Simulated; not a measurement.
Crystal: Al2Au.

```
Au Al
1.0
     0.00000    3.00000    3.00000
     3.00000    0.00000    3.00000
     3.00000    3.00000    0.00000
Au Al
1 2
Direct
  0.00000 0.00000 0.00000
  0.75000 0.75000 0.75000
  0.25000 0.25000 0.25000
```

Base run:

```yaml
Program: an electronic-structure code
Functional: PBE
Potentials_or_basis: all-electron LAPW, scalar-relativistic
Cutoff: 228 eV (chosen from the basis error)
Basis_error_allowed: 0.002 eV/atom
k_mesh: 8 × 8 × 8
Occupations: fermi-dirac, width 0.05 eV
Spin: no spin polarisation
```

Its results: pressure 3.3 GPa.

The run is repeated on the same cell with these changes: functional from PBE to r2SCAN. What comes out?

Pressure 0.6 GPa.

Time and hardware: of two timed runs behind this (inputs of 3 atoms), the shorter took 9.2 s of wall time and the longer 10 s, on 2 threads of Arm Neoverse V2. The hosts were shared, and the program was a development build.
